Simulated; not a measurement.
A plane-wave DFT run (scalar-relativistic PAW potentials unless the input names others): input and command.

```yaml
crystal:
  lattice:
    - [3.7944238345, 0.0, 0.0]
    - [-1.8972119173, 3.2860674334, 0.0]
    - [0.0, 0.0, 6.23377657]
  atoms:
    - { symbol: Al, position: [0.3333333333, 0.6666666667, 0.0002215665] }
    - { symbol: Al, position: [0.6666666667, 0.3333333333, 0.5002215665] }
    - { symbol: P, position: [0.3333333333, 0.6666666667, 0.3747784335] }
    - { symbol: P, position: [0.6666666667, 0.3333333333, 0.8747784335] }
basis:
  ecutwfc: 420
kpoints:
  mp_grid: { grid: [12, 12, 6] }
hamiltonian:
  xc: pbesol
scf:
  max_iter: 50
output:
  forces: true
  eigenvalues: true
  stress: true
```

```bash
dft run input.yaml --threads 1 --pin off --max-ram 3072MiB --backend cpu --events-out ev --progress --plain --runs-dir out
```

Question: Will this input run?

Answer: The program refuses it, because of no occupation method (scf.occupations: {"method": "fixed"} → not typed). With the sound run's settings it is accepted.

Abridged log:
```
Error: YAML parse error: `scf.occupations.method` is required: fixed only where the cell keeps a band gap throughout the run, explicit beside scf.occupations.values (under evaluate: without them), else a smearing such as fermi_dirac (scf.occupations.width is optional; its entry in the input reference gives the default)
```